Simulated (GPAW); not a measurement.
Runs of GPAW 26.7.0 on BN. It takes space group F-43m (No. 216, cubic). The conventional cell has a = 3.626 Å, b = 3.626 Å, c = 3.626 Å, α = 90.00°, β = 90.00°, γ = 90.00°. N (site symmetry -43m) has 4 B at 1.57 Å as nearest neighbours. B (site symmetry -43m) is surrounded by 4 N at 1.57 Å. The cell is a database's computed one.

```csv
task,level,potentials or basis,cell,k mesh,cutoff (eV),smearing,maxiter,optimizer,fmax,max steps,target pressure,gap on the mesh (eV),pressure (GPa)
relaxation of cell and atoms,PBEsol,"PAW data sets generated in the run's folder for this functional, pw",relaxed to 5 GPa,13 × 13 × 13,800,fermi-dirac 0.05 eV,150,BFGS,0.02 eV/Å,60,5 GPa,(a),5.2
relaxation of cell and atoms,PBEsol,"PAW data sets generated in the run's folder for this functional, pw",relaxed to 2 GPa,13 × 13 × 13,800,fermi-dirac 0.05 eV,150,BFGS,0.02 eV/Å,60,2 GPa,4.38,2.1
relaxation of cell and atoms,PBEsol,"PAW data sets generated in the run's folder for this functional, pw",relaxed to 30 GPa,13 × 13 × 13,800,fermi-dirac 0.05 eV,150,BFGS,0.02 eV/Å,60,30 GPa,(b),29.9
relaxation of cell and atoms,PBEsol,"PAW data sets generated in the run's folder for this functional, pw",relaxed to 20 GPa,13 × 13 × 13,800,fermi-dirac 0.05 eV,150,BFGS,0.02 eV/Å,60,20 GPa,4.43,20.0
relaxation of cell and atoms,PBEsol,"PAW data sets generated in the run's folder for this functional, pw",relaxed to 10 GPa,13 × 13 × 13,800,fermi-dirac 0.05 eV,150,BFGS,0.02 eV/Å,60,10 GPa,4.40,10.4
relaxation of cell and atoms,PBEsol,"PAW data sets generated in the run's folder for this functional, pw",relaxed,13 × 13 × 13,800,fermi-dirac 0.05 eV,150,BFGS,0.02 eV/Å,60,-,4.38,0.1
dielectric tensor,PBE,"GPAW PAW data sets (gpaw-data 1.2.1), pw",as given,10 × 10 × 10,600,fermi-dirac 0.001 eV,150,-,-,-,-,4.44,-
single point,PBE,"GPAW PAW data sets (gpaw-data 1.2.1), pw",as given,10 × 10 × 10,600,fermi-dirac 0.05 eV,120,-,-,-,-,4.44,-12.6
```

Alike in all rows: no spin polarisation.

Question: Estimate the missing entries.

Answer: (a) 4.39; (b) 4.45.

Caveats: the real-space grid changes only in steps as the cell moves (some runs); an odd mesh through Γ misses points on the zone boundary, where band edges often lie (some runs); the long-wavelength limit can be off by a per cent or two (some runs); the cutoff is short for stress and forces, so pressures can be off by a GPa or more (some runs).

Run times: 8 timed runs behind this (inputs of 2 atoms) took 6 s to 4.9 min of wall time each (median 44 s), on one thread of Arm Neoverse V1. For example: PBE single point, 6 s; PBEsol cell relaxation (6 runs), 43 to 56 s each. Each time covers all that its run computed. The hosts were shared, so the times are rough.
